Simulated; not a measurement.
A run of the program:

The input input.yaml:

```yaml
crystal:
  lattice:
    - [0.0, 2.8304, 2.8304]
    - [2.8304, 0.0, 2.8304]
    - [2.8304, 2.8304, 0.0]
  atoms:
    - { symbol: As, position: [0.75, 0.75, 0.75] }
    - { symbol: Al, position: [0.0, 0.0, 0.0] }
hamiltonian:
  xc: hse06
  pseudopotentials: { kind: paw_fr }
magnetization:
  noncollinear: true
  spin_orbit: true
kpoints:
  mp_grid: { grid: [4, 4, 4] }
scf:
  occupations: { method: fermi_dirac, width: 0.05 }
output:
  forces: true
  stress: true
  eigenvalues: true
```

Potentials or basis: built-in PAW.

The run is started by

```sh
$ dft run input.yaml --threads 2 --pin off --max-ram 5632MiB --backend cpu --events-out ev --progress --plain --runs-dir out
```

Hardware: 2 threads of Arm Neoverse V2 (shared host).

Question: How long does it take, and how much memory?

Answer: Wall time 40 s on 2 threads of Arm Neoverse V2, with other jobs on the host, peak memory 0.89 GiB. Counts: scf iterations 15, plane waves 893, k points 8, bands 26.
